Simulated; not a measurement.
SrAuSi3

Method: PBE, scalar-relativistic; no spin polarisation; PAW, 420 eV, 10×10×10 k-mesh, Gaussian smearing of 0.05 eV; PAW files: the program's generated set soft_2.

```
Au Si Sr
1.0
    -2.21676    2.21676    5.01448
     2.21676   -2.21676    5.01448
     2.21676    2.21676   -5.01448
Au Si Sr
1 3 1
Direct
  0.63193 0.63193 0.00000
  0.37958 0.37958 0.00000
  0.25611 0.75611 0.50000
  0.75611 0.25611 0.50000
  0.99877 0.99877 0.00000
```

The chain of runs began from a structure of the Materials Project database, expanded in volume; all values here are this work's own. Such entries can be computed or ordered models and not known phases.

Path: Γ–X–P–N–Γ–M–S | S0–Γ | X–R | G–M, with Γ = (0.000, 0.000, 0.000), X = (0.000, 0.000, 0.500), P = (0.250, 0.250, 0.250), N = (0.000, 0.500, 0.000), M = (0.500, 0.500, -0.500), S = (0.299, 0.701, -0.299), S0 = (-0.299, 0.299, 0.299), R = (-0.098, 0.098, 0.500), G = (0.500, 0.500, -0.098) in reciprocal vectors of the calculation's cell.

Problem. Is it a metal or an insulator, and if it has a gap, where are the band edges on this path?

Solution. A metal: bands cross the Fermi level.

Levels between -4 and 4 eV from the Fermi level at the path's named points:
```tsv
point	below E_F (eV)	above E_F (eV)
Γ	-3.85 -3.17 -3.17 -0.17	0.06 0.06 0.50 3.59 3.59 3.60 3.90
X	-3.20 -3.04 -2.48	1.53 2.98 3.18 3.59
P	-3.02 -2.73 -2.73	0.71 3.39 3.39 3.58
N	-2.93 -1.87 -0.85 -0.69	0.81 1.53 1.87 3.53
M	-3.72 -3.72 -3.50 -1.33	1.18 1.38 1.38 1.73 2.26 2.26 2.50 2.84 3.54
S and S0	-3.19 -2.52 -2.14 -0.75 -0.44	0.59 2.63 2.75 2.81 3.18 3.32
R and G	-3.86 -2.27 -2.26	1.44 2.45 2.87 3.37 3.97
```

The calculation's cell holds 41 valence electrons, an odd number. Without magnetic order each band takes two, so one stays part-filled and the crystal must be a metal.

No spin–orbit coupling, a notable omission for heavy elements. Spin polarisation wasn't tried.

Timing: the PBE single point behind this (5 atoms in its input) needed 48 s on 4 threads of Arm Neoverse V2, with a peak memory of 0.89 GiB. Command: `dft run input.yaml --threads 4 --pin off --max-ram 7168MiB --backend cpu --events-out ev --progress --plain --runs-dir out`. The host was shared, so the time is rough. The program was a development build.
